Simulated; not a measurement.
input.yaml for HgPt

```yaml
crystal:
  lattice:
    - [2.971, 0.0, 0.0]
    - [0.0, 2.971, 0.0]
    - [0.0, 0.0, 3.825]
  atoms:
    - { symbol: Hg, position: [0.871, 0.856, 0.041] }
    - { symbol: Pt, position: [1.371, 1.356, 0.541] }
basis:
  ecutwfc: 240
kpoints:
  mp_grid: { kspacing: 0.6 }
hamiltonian:
  xc: pbe
  hubbard: { sites: [{ species: Hg, l: d, u_eff: 2.3 }] }
scf:
  occupations: { method: gaussian, width: 0.1 }
  convergence: { dr2_threshold: "1e-11 eV" }
output:
  forces: true
  stress: true
  eigenvalues: true
  dos: { method: smearing }
```

Command:

```bash
dft run input.yaml --threads 1 --pin off --max-ram 1331MiB --backend cpu --events-out ev --progress --plain --runs-dir out
```

From the log (HF is the Harris–Foulkes energy, dr2 the density residual in eV):

```text
Warning: basis.ecutwfc = 240 eV is below the records' recommended 420 eV, and the density's cutoff is lower with it unless basis.ecutrho_ratio is high enough to keep the records' density cutoff: compare with a run at a higher cutoff
Hg: projections on atomic orbitals take those of the free atom [Kr 4d10 4f14] 5s2 5p6 5d10 6s2, of charge +0.00 (hamiltonian.pseudopotentials.projection_atoms); the dataset's partial waves leave at most 1.0e-4 of an orbital's norm unspanned inside its sphere
Pt: projections on atomic orbitals take those of the free atom [Kr 4d10 4f14] 5s2 5p6 5d9 6s1, of charge +0.00 (hamiltonian.pseudopotentials.projection_atoms); the dataset's partial waves leave at most 9.1e-5 of an orbital's norm unspanned inside its sphere
Pseudopotential: Hg, paw, valence charge 20, recommended cutoff 420 eV (normal)
Pseudopotential: Pt, paw, valence charge 18, recommended cutoff 420 eV (normal)
Crystal: 2 atoms, lattice volume = 33.763 Å³
Basis set: ecut = 240 eV, 285 PW (Γ), exchange–correlation on 32×32×40 points (8 copies of the dense FFT grid, shifted against one another)
Bands: 23, of which v1, the nominal top of the filled ones, is band 19 counted from 1 (18 counted from 0)
Symmetry: 16 space group operations
Space group: P4/mmm (ITA 123), of the structure as read, at distance tolerance 3.2e-5 Å
k-points: 12 of 48
Initial density: superposition of atomic densities
SCF iter   1: HF=-26332.572697 eV  Δρ=9.60e-2  dr2=3.13e0
SCF iter   2: HF=-26332.208177 eV  Δρ=5.91e-2  dr2=1.93e0
SCF iter   3: HF=-26331.758979 eV  Δρ=1.65e-2  dr2=4.61e-2
SCF iter   4: HF=-26331.758831 eV  Δρ=6.90e-3  dr2=4.77e-3
   ...
SCF iter   8: HF=-26331.761706 eV  Δρ=5.89e-6  dr2=1.59e-8
SCF iter   9: HF=-26331.761706 eV  Δρ=5.44e-7  dr2=4.49e-11
SCF iter  10: F=-26331.761706 eV  HF=-26331.761706 eV  Δρ=1.47e-7  dr2=7.39e-12
SCF 1 converged in 10 iterations: F = -26331.761706 eV  dr2 = 7.39e-12
SCF converged after 10 iterations
Free energy (F): -26331.761706 eV
E sigma→0 (E₀):  -26331.755444 eV
Entropy (-TS):   -0.012524 eV (-6.262 meV/atom)
Fermi energy:    21.486796 eV
--- Forces (eV/Å), atoms counted from 1 ---
  atom   1  Hg     0.00000000    -0.00000000     0.00000000
  atom   2  Pt     0.00000000    -0.00000000     0.00000000
--- Stress (GPa, compression-positive) ---
       18.387899       0.000000       0.000000
        0.000000      18.387899       0.000000
        0.000000       0.000000      29.883480
  P = ⅓ Tr σ = 22.2198 GPa (222.198 kbar)
```

The inputs are trials, many of them unsound on purpose. Their numbers show the effect of the settings and aren't properties of the material. Under a U the state reached may not be the lowest.

Timing: 4 timed runs behind this needed 2.2 to 12 s of wall time each, on one thread of Intel Xeon Platinum 8259CL (Skylake/Cascade Lake), where recorded. Of these: PBE single point, 2.2 s; PBE+U single point, 4.7 s. Each time covers all that its run computed. Some hosts were shared, so the times are rough. The program was a development build.
